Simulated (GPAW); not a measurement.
Runs of GPAW 26.7.0 on GdAlO3. It takes space group Pm-3m (No. 221, cubic). Conventional cell: a = 3.735 Å, b = 3.735 Å, c = 3.735 Å, α = 90.00°, β = 90.00°, γ = 90.00°. Gd (site symmetry m-3m) is surrounded by 12 O at 2.64 Å. Around Al (site symmetry m-3m) lie 6 O at 1.87 Å. O (site symmetry 4/mmm) is surrounded by 2 Al at 1.87 Å. The cell comes from a database or a generator and needn't be the stable form of this composition.

| task | level | spin | U | band path | band points | spin axis theta (degrees) | spin axis phi (degrees) | soc after scf | gap on the mesh (eV) | moment (μB) | V0 of scaled cells (Å³/atom) | B0 (GPa) |
| --- | --- | --- | --- | --- | --- | --- | --- | --- | --- | --- | --- | --- |
| band structure | PBE+U | collinear, ferromagnetic start | Gd f U = 7 eV | GXMGRX,MR | 80 | - | - | - | 2.81 | 7.00 | - | - |
| equation of state | PBE | collinear, ferromagnetic start | - | - | - | - | - | - | - | - | (a) | 199 |
| equation of state | vdW-DF2 | collinear, ferromagnetic start | - | - | - | - | - | - | - | - | (b) | 186 |
| band structure | optPBE-vdW | collinear, ferromagnetic start, SOC | - | GXMGRX,MR | 60 | 0 | 0 | second variation | 1.62 | 7.00 | - | - |

Alike in all rows: potentials or basis GPAW PAW data sets (gpaw-data 1.2.1), pw; cell as given; k mesh 5 × 5 × 5; cutoff (eV) 800; smearing fermi-dirac 0.05 eV.

Q: Estimate the missing entries.

A: (a) 10.52; (b) 10.93.

Caveats: one-centre terms of the f shell are cut off; spin-orbit coupling is left out, which moves the levels of the heavy elements (some runs); without U or exact exchange the f levels are misplaced, which can shift volumes (some runs); the mesh misses the band edges, which the band path finds closer together (some runs); a cell with one magnetic atom can't hold antiferromagnetic order, which such compounds often take (some runs); the PAW data sets were made with another functional, which shifts forces and pressure a little (some runs); spin-orbit coupling was added after a scalar SCF, so levels and gaps hold it while energy, forces, pressure and moments don't (some runs).

A k mesh can miss the band edges, and rows without SOC leave out spin-orbit coupling on Gd.

Wall time of the runs with 5 atoms in the input: optPBE-vdW band structure, 3.3 min; PBE+U band structure, 3.7 min; vdW-DF2 equation of state, 7.6 min; PBE equation of state, 7.8 min. They ran on one thread of Arm Neoverse V1. This isn't a like-for-like benchmark. The hosts were shared with other jobs, which can slow a run.
